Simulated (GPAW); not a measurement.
Wanted: an ASE script for a GPAW 26.7.0 run.

```
Task                : relaxation of cell and atoms
Functional          : PBEsol
Dispersion          : D3(BJ)
Potentials or basis : PAW data sets generated in the run's folder for this functional
Cutoff              : 600 eV
Basis               : pw
k mesh              : 9 × 9 × 5
Occupations         : fermi-dirac, width 0.05 eV
Spin                : collinear spin, ferromagnetic start
Starting moments    : [2.0, 2.0] μB
Maxiter             : 150
Optimizer           : BFGS
Fmax                : 0.02 eV/Å
Max steps           : 60
Convergence         : density=1e-05 forces=0.0001
```

The system is Co.

```
Co
1.0
     2.47200    0.00000    0.00000
    -1.23600    2.14081    0.00000
     0.00000    0.00000    4.02114
Co
2
Direct
  0.66667 0.33333 0.75000
  0.33333 0.66667 0.25000
```

These files were run (other wordings do the same):

run.py

```python
from ase import Atoms
from ase.calculators.mixing import SumCalculator
from ase.filters import FrechetCellFilter
from ase.io import write
from ase.optimize import BFGS
from dftd3.ase import DFTD3
from gpaw import GPAW, PW, setup_paths

setup_paths.insert(0, '.')

atoms = Atoms(['Co', 'Co'],
              cell=[[2.4719999032, 0.0, 0.0],
                    [-1.2359999516, 2.1408147143, 0.0],
                    [0.0, 0.0, 4.02114408]],
              scaled_positions=[[0.6666666667, 0.3333333333, 0.75],
                                [0.3333333333, 0.6666666667, 0.25]],
              pbc=True)
atoms.set_initial_magnetic_moments([2.0, 2.0])

calc = GPAW(mode=PW(600),
            xc='PBEsol',
            kpts={'size': (9, 9, 5), 'gamma': True},
            occupations={'name': 'fermi-dirac', 'width': 0.05},
            nbands=21,
            convergence={'density': 1e-05, 'forces': 0.0001},
            maxiter=150,
            txt='gpaw.txt')
atoms.calc = SumCalculator([calc, DFTD3(method='pbesol', damping='d3bj')])
opt = BFGS(FrechetCellFilter(atoms), trajectory='relax.traj', logfile='-')
done = opt.run(fmax=0.02, steps=60)
calc.write('gs.gpw')
write('result.traj', atoms)
print('Converged:', done)
print('Cell:', atoms.cell.cellpar().round(4))
print('Volume:', round(atoms.get_volume(), 4))
print(atoms.get_scaled_positions().round(5))
```

Potentials or basis: PAW data sets generated in the run's folder for this functional, pw.

Run with:

```console
$ gpaw-setup -f PBEsol Co
$ OMP_NUM_THREADS=1 python run.py
```

It gave:

| Item | Value |
| --- | --- |
| Relaxed volume | 10.12 Å³/atom |
| Relaxed cell | a = 2.435 Å, b = 2.435 Å, c = 3.944 Å, α = 90.00°, β = 90.00°, γ = 120.00° |
| Space group after relaxing (to 0.05 Å) | P6_3/mmc (No. 194) |
| Energy gained by relaxing | 15.8 meV/atom |
| Ionic steps | 6 |
| Pressure after relaxing | -0.1 GPa |
| Band gap on the k mesh | none (metal or under the smearing width) |
| Net moment | 3.03 μB per cell |
| Site moments | Co +1.58 μB |
| Dispersion energy per atom | -0.408 eV |

Caveat: each step starts from the last one's moments, so a moment once lost doesn't come back; the real-space grid changes only in steps as the cell moves; pairwise dispersion overbinds metals, which lowers pressure and volume.

Run time: 110 s on 1 thread of Arm Neoverse V2, with other jobs on the host, peak memory 0.25 GiB.
